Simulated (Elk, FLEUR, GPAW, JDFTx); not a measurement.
**Fitting the PBEsol energy curve of HfC**

It takes space group Fm-3m (No. 225, cubic). The conventional cell has a = 4.650 Å, b = 4.650 Å, c = 4.650 Å, α = 90.00°, β = 90.00°, γ = 90.00°. Around Hf (site symmetry m-3m) lie 6 C at 2.33 Å. Around C (site symmetry m-3m) lie 6 Hf at 2.33 Å.

The cell was scaled at fixed shape and fractions and run with Elk, all-electron APW+lo, large basis; PBEsol, k mesh 10 × 10 × 10 on the cell of 2 atoms, fermi-dirac occupations of 0.05 eV, no spin polarisation, no spin-orbit coupling. Energies are those that the program minimises, any entropy of the smearing included. For a metal such a mesh isn't converged to the digits shown.

| V (Å³/atom) | energy over the lowest row (meV/atom) |
| --- | --- |
| 11.8140 | 10.94 |
| 12.0654 | ? |
| 12.3167 | 0.00 |
| 12.5681 | 6.52 |
| 12.8194 | 20.02 |
| 13.0708 | 39.82 |
| 13.3222 | 65.31 |

**Question.** Fit the third-order Birch-Murnaghan form, give V0, B0 and B′, and predict the energy left open.

**Answer.** With y = (V0/V)^(2/3), E = E0 + (9 V0 B0/16) [(y - 1)³ B′ + (y - 1)² (6 - 4y)]. Least squares through the rows shown give V0 = 12.2272 Å³/atom, E0 = -0.50 meV, B0 = 248.0 GPa (1 eV/Å³ = 160.218 GPa) and B′ = 3.98, with a largest miss of 0.01 meV. At V = 12.0654 the form with these constants gives 1.19 meV; the run gave 1.19 meV an atom. Other set-ups at this level, from all their volumes (Å³/atom, GPa): FLEUR, all-electron, FLAPW: V0 12.228, B0 247.7; GPAW, PAW data sets generated for this functional: V0 12.306, B0 253.4; JDFTx, PseudoDojo-SR-PBEsol-0.4.1-standard: V0 12.247, B0 251.2; JDFTx, PseudoDojo-SR-PBEsol-0.4.1-standard with smoothed tails: V0 12.248, B0 251.2.

Wall time of the runs with 2 atoms in the input, where recorded: PBEsol equation of state in GPAW, 2.5 min on one thread of Arm Neoverse V2. The hosts were shared with other jobs, which can slow a run.
